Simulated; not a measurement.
# MoSe2: a line through a two-coordinate scan, part 2 of 2

Aim: follow the energy of MoSe₂ (P6_3/mmc, No. 194; 6 atoms in the cell) along one coordinate, shift of Se3 along [0 0 1], with the other held at c/a of the conventional cell at fixed volume = 3.543.

DFT LDA+D3(BJ), scalar-relativistic, plane waves, PAW. The steps go on from the part before.

**7. Point (0.099 Å, 3.543)**

File input.yaml:

```yaml
crystal:
  lattice:
    - [3.2783694143, 0.0, 0.0]
    - [-1.6391847071, 2.8391511958, 0.0]
    - [0.0, 0.0, 11.6169020195]
  atoms:
    - { symbol: Mo, position: [0.6666666667, 0.3333333333, 0.25] }
    - { symbol: Mo, position: [0.3333333333, 0.6666666667, 0.75] }
    - { symbol: Se, position: [0.3333333333, 0.6666666667, 0.3948683604] }
    - { symbol: Se, position: [0.6666666667, 0.3333333333, 0.8948683604] }
    - { symbol: Se, position: [0.3333333333, 0.6666666667, 0.1051316396] }
    - { symbol: Se, position: [0.6666666667, 0.3333333333, 0.6051316396] }
basis:
  ecutwfc: 420
kpoints:
  mp_grid: { grid: [12, 12, 4] }
hamiltonian:
  xc: lda
  pseudopotentials: { kind: paw, paw: { folder: soft_1 } }
  dispersion: d3bj
scf:
  occupations: { method: gaussian, width: 0.05 }
output:
  forces: true
  stress: true
  eigenvalues: true
```

On the command line:

```
dft run input.yaml --threads 2 --pin off --max-ram 4096MiB --backend cpu --events-out ev --progress --plain --runs-dir out
```

The program printed (excerpt; [...] marks lines left out):

```text
[...]
SCF converged after 9 iterations
Free energy (F): -31225.951607 eV
[...]
E sigma→0 (E₀):  -31225.951433 eV
Entropy (-TS):   -0.000348 eV (-0.058 meV/atom)
Fermi energy:    14.444964 eV
[...]
--- Forces (eV/Å), atoms counted from 1 ---
  atom   1  Mo     0.00000000    -0.00000000    -0.00000000
  atom   2  Mo    -0.00000000     0.00000000     0.00000000
  atom   3  Se    -0.00000000    -0.00000000    -1.20403300
  atom   4  Se     0.00000000     0.00000000    -1.20403300
  atom   5  Se    -0.00000000    -0.00000000     1.20403300
  atom   6  Se    -0.00000000     0.00000000     1.20403300
[...]
--- Stress (GPa, compression-positive) ---
       -7.694451      -0.000000      -0.000000
       -0.000000      -7.694451      -0.000000
       -0.000000      -0.000000      -2.351785
  P = ⅓ Tr σ = -5.9136 GPa (-59.136 kbar)
--- Band table (eV; the first three rows and the last of 57) ---
[...]
```

It took 20 s on 2 threads of Arm Neoverse N1, shared host; peak memory 0.54 GiB.

On the map this point reads 51 meV/atom.

**8. Point (0.199 Å, 3.543)**

File input.yaml:

```yaml
crystal:
  lattice:
    - [3.2783694143, 0.0, 0.0]
    - [-1.6391847071, 2.8391511958, 0.0]
    - [0.0, 0.0, 11.6169020195]
  atoms:
    - { symbol: Mo, position: [0.6666666667, 0.3333333333, 0.25] }
    - { symbol: Mo, position: [0.3333333333, 0.6666666667, 0.75] }
    - { symbol: Se, position: [0.3333333333, 0.6666666667, 0.4030402039] }
    - { symbol: Se, position: [0.6666666667, 0.3333333333, 0.9030402039] }
    - { symbol: Se, position: [0.3333333333, 0.6666666667, 0.0969597961] }
    - { symbol: Se, position: [0.6666666667, 0.3333333333, 0.5969597961] }
basis:
  ecutwfc: 420
kpoints:
  mp_grid: { grid: [12, 12, 4] }
hamiltonian:
  xc: lda
  pseudopotentials: { kind: paw, paw: { folder: soft_1 } }
  dispersion: d3bj
scf:
  occupations: { method: gaussian, width: 0.05 }
output:
  forces: true
  stress: true
  eigenvalues: true
  write_density: true
  write_potential: true
  elf: true
  volumetric_format: npy
```

On the command line:

```
dft run input.yaml --threads 2 --pin off --max-ram 4096MiB --backend cpu --events-out ev --progress --plain --runs-dir out
```

The program printed (excerpt; [...] marks lines left out):

```text
Warning: <dir> the record states the generating functional pbe (its physics header spells it `PBE`), which answers neither for hamiltonian.xc's functional nor for the lda family's — results may be inconsistent (PPs are generated against a specific XC)
[...]
Warning: the engine holds no damping parameters fitted to this dispersion correction and functional, so the run takes those fitted to pbe (hamiltonian.dispersion, under Limitations)
Warning: RAYON_NUM_THREADS=2 ignored (pool sized by the plan → 2); use --threads N
[...]
Pseudopotentials: kind: paw
Pseudopotential: Mo, paw, valence charge 14, recommended cutoff 420 eV (normal), <dir>
Pseudopotential: Se, paw, valence charge 16, recommended cutoff 420 eV (normal), <dir>
Functional definition: SPW92
[...]
Crystal: 6 atoms, lattice volume = 108.128 Å³
Basis set: ecut = 420 eV, 2175 PW (Γ)
Bands: 56, of which v1, the nominal top of the filled ones, is band 46 counted from 1 (45 counted from 0)
Symmetry: 24 space group operations
Space group: P63/mmc (ITA 194), of the structure as read, at distance tolerance 4.8e-5 Å
k-points: 57 of 576
[...]
SCF iter   1: F=—  HF=-31226.875634 eV  |F-HF|=—  |Δ(HF+E_count)|=         —  Δρ=4.45e-2  dr2=6.42e0  ethr=3.10e-3  ⟨swp⟩=6.4  Hψ=10879  notcnv=0
[...]
SCF iter   9: F=-31225.183299 eV  HF=-31225.183299 eV  |F-HF|=5.54e-9  |Δ(HF+E_count)|=   6.42e-8  Δρ=8.31e-6  dr2=4.42e-8  ethr=1.09e-10  ⟨swp⟩=12.8  Hψ=22710  notcnv=0
[...]
SCF converged after 9 iterations
Free energy (F): -31225.183299 eV
[...]
E sigma→0 (E₀):  -31225.183167 eV
Entropy (-TS):   -0.000264 eV (-0.044 meV/atom)
Fermi energy:    14.296142 eV
[...]
--- Forces (eV/Å), atoms counted from 1 ---
  atom   1  Mo     0.00000000    -0.00000000     0.00000000
  atom   2  Mo    -0.00000000     0.00000000    -0.00000000
  atom   3  Se    -0.00000000    -0.00000000    -2.79800541
  atom   4  Se     0.00000000     0.00000000    -2.79800541
  atom   5  Se    -0.00000000    -0.00000000     2.79800541
  atom   6  Se     0.00000000     0.00000000     2.79800541
[...]
--- Stress (GPa, compression-positive) ---
      -11.018649      -0.000000      -0.000000
        0.000000     -11.018649      -0.000000
       -0.000000      -0.000000     -11.617999
  P = ⅓ Tr σ = -11.2184 GPa (-112.184 kbar)
--- Band table (eV; the first three rows and the last of 57) ---
[...]
```

It took 25 s on 2 threads of Arm Neoverse N1, shared host; peak memory 0.54 GiB.

Density in a lattice plane of the grid's cell (edges 3.28 and 11.62 Å, at 0.333 of the third edge), which holds Mo and Se.

Values in e/Å³, 12 rows by 6 columns:
```
 0.36  0.15  0.38  3.76 40.46  3.30
 0.32  0.22  0.32  0.64  0.91  0.64
 0.43  0.83  0.46  0.22  0.19  0.21
 0.32  0.22  0.33  0.64  0.87  0.64
 0.35  0.15  0.38  3.61 38.25  3.18
 0.15  0.14  0.16  0.27  0.37  0.27
 0.38  0.55  0.38  0.17  0.11  0.17
 0.32  0.33  0.33  0.48  0.80  0.48
 0.43  0.20  0.46  4.27  7.06  4.30
 0.32  0.33  0.32  0.46  0.75  0.46
 0.38  0.55  0.38  0.18  0.14  0.17
 0.15  0.13  0.15  0.26  0.31  0.26
```
Columns run along the first of these edges and rows up along the second, over one cell in 6 and 12 even steps from the bottom left corner. Atoms in the plane (fractional): Mo at (0.67, 0.25), Se at (0.67, 0.90), Se at (0.67, 0.60).

ELF in the same plane.

Ten even steps from ' ' (0.06) to '@' (0.80):
```
**  **@@%%@@
%%..%%##  ##
**..**%%**%%
....::++++++
::==::......
....::++++++
**..**%%**%%
%%..####  ##
**  **@@%%@@
..::..++##++
**%%**..    
%%%%##--..--
**##**::::::
..==::++%%++
::--::%%==%%
..==::++%%++
**##**::..::
%%%%##--..--
**%%**..    
......++%%++
```
Columns run along the first of these edges and rows up along the second, over one cell in 6 and 20 even steps from the bottom left corner. Atoms in the plane (fractional): Mo at (0.67, 0.25), Se at (0.67, 0.90), Se at (0.67, 0.60).

Both are smooth fields of the valence electrons: close to the nuclei they are not physical.

Maxima of ELF outside the ion cores: 0.83 in the shell around Se, 0.8 Å from Se; 0.79 on the Se–Mo line, 0.9 Å from Se; 0.45 between the atoms, 1.9 Å from Mo.

Energy on the map's scale: 179 meV/atom.

**9. Point (0.298 Å, 3.543)**

File input.yaml:

```yaml
crystal:
  lattice:
    - [3.2783694143, 0.0, 0.0]
    - [-1.6391847071, 2.8391511958, 0.0]
    - [0.0, 0.0, 11.6169020195]
  atoms:
    - { symbol: Mo, position: [0.6666666667, 0.3333333333, 0.25] }
    - { symbol: Mo, position: [0.3333333333, 0.6666666667, 0.75] }
    - { symbol: Se, position: [0.3333333333, 0.6666666667, 0.4112038262] }
    - { symbol: Se, position: [0.6666666667, 0.3333333333, 0.9112038262] }
    - { symbol: Se, position: [0.3333333333, 0.6666666667, 0.0887961738] }
    - { symbol: Se, position: [0.6666666667, 0.3333333333, 0.5887961738] }
basis:
  ecutwfc: 420
kpoints:
  mp_grid: { grid: [12, 12, 4] }
hamiltonian:
  xc: lda
  pseudopotentials: { kind: paw, paw: { folder: soft_1 } }
  dispersion: d3bj
scf:
  occupations: { method: gaussian, width: 0.05 }
output:
  forces: true
  stress: true
  eigenvalues: true
```

On the command line:

```
dft run input.yaml --threads 2 --pin off --max-ram 4096MiB --backend cpu --events-out ev --progress --plain --runs-dir out
```

The program printed (excerpt; [...] marks lines left out):

```text
Warning: <dir> the record states the generating functional pbe (its physics header spells it `PBE`), which answers neither for hamiltonian.xc's functional nor for the lda family's — results may be inconsistent (PPs are generated against a specific XC)
[...]
Warning: the engine holds no damping parameters fitted to this dispersion correction and functional, so the run takes those fitted to pbe (hamiltonian.dispersion, under Limitations)
Warning: RAYON_NUM_THREADS=2 ignored (pool sized by the plan → 2); use --threads N
[...]
Pseudopotentials: kind: paw
Pseudopotential: Mo, paw, valence charge 14, recommended cutoff 420 eV (normal), <dir>
Pseudopotential: Se, paw, valence charge 16, recommended cutoff 420 eV (normal), <dir>
Functional definition: SPW92
[...]
Crystal: 6 atoms, lattice volume = 108.128 Å³
Basis set: ecut = 420 eV, 2175 PW (Γ)
Bands: 56, of which v1, the nominal top of the filled ones, is band 46 counted from 1 (45 counted from 0)
Symmetry: 24 space group operations
Space group: P63/mmc (ITA 194), of the structure as read, at distance tolerance 4.8e-5 Å
k-points: 57 of 576
[...]
SCF iter   1: F=—  HF=-31225.711925 eV  |F-HF|=—  |Δ(HF+E_count)|=         —  Δρ=4.46e-2  dr2=7.98e0  ethr=3.10e-3  ⟨swp⟩=6.1  Hψ=10537  notcnv=0
[...]
SCF iter   9: F=-31223.858842 eV  HF=-31223.858842 eV  |F-HF|=8.99e-9  |Δ(HF+E_count)|=   9.10e-8  Δρ=8.16e-6  dr2=4.80e-8  ethr=1.09e-10  ⟨swp⟩=8.8  Hψ=14032  notcnv=0
[...]
SCF converged after 9 iterations
Free energy (F): -31223.858842 eV
[...]
E sigma→0 (E₀):  -31223.858606 eV
Entropy (-TS):   -0.000471 eV (-0.078 meV/atom)
Fermi energy:    14.177571 eV
[...]
--- Forces (eV/Å), atoms counted from 1 ---
  atom   1  Mo     0.00000000    -0.00000000     0.00000000
  atom   2  Mo    -0.00000000     0.00000000    -0.00000000
  atom   3  Se     0.00000000    -0.00000000    -4.14998475
  atom   4  Se     0.00000000     0.00000000    -4.14998475
  atom   5  Se     0.00000000    -0.00000000     4.14998475
  atom   6  Se    -0.00000000     0.00000000     4.14998475
[...]
--- Stress (GPa, compression-positive) ---
      -12.605226       0.000000      -0.000000
        0.000000     -12.605226      -0.000000
       -0.000000      -0.000000     -16.790294
  P = ⅓ Tr σ = -14.0002 GPa (-140.002 kbar)
--- Band table (eV; the first three rows and the last of 57) ---
[...]
```

It took 19 s on 2 threads of Arm Neoverse N1, shared host; peak memory 0.54 GiB.

Energy on the map's scale: 400 meV/atom.

**10. The line in numbers**

The summary covers parts 1 to 2.

| shift of Se3 along [0 0 1], its symmetry partners moved as symmetry demands (measured in the relaxed cell) (Å) | step | energy (meV/atom) | slope (meV/atom per Å) | pressure (GPa) | band gap on the k-mesh (eV) | largest force on an atom (eV/Å) |
| --- | --- | --- | --- | --- | --- | --- |
| −0.298 | 3 | 861 | −5419 | 39.7 | 0.00 | 8.5 |
| −0.199 | 4 | 419 | −3528 | 24.6 | 0.00 | 5.5 |
| −0.099 | 5 | 149 | −1911 | 12.1 | 0.00 | 3.0 |
| 0.000 | 6 | 33 | −454 | 1.8 | 0.27 | 0.7 |
| 0.099 | 7 | 51 | 767 | −5.9 | 0.00 | 1.2 |
| 0.199 | 8 | 179 | 1781 | −11.2 | 0.00 | 2.8 |
| 0.298 | 9 | 400 | 2642 | −14.0 | 0.00 | 4.2 |

Energies count from the relaxed crystal. Slopes come from the forces (and the stress, where the cell changes), not from differences of energies.

What this shows: Along the line the energy is lowest at 0.000 Å, 33 meV/atom from the zero. Energies and slopes round the minimum, fitted together, put the minimum at 0.0348 Å, with a curvature of about 13000 meV/atom per Å². The highest point computed, at −0.298 Å, lies 827 meV/atom above the lowest. The gap on the mesh reads zero on part of the line; semilocal functionals close small gaps early. This is one cut through a surface in two coordinates; the map's lowest point lies off it. A rigid map gives upper bounds: relaxing the other coordinates can only lower a point. The gap on the mesh closes on part of the grid.
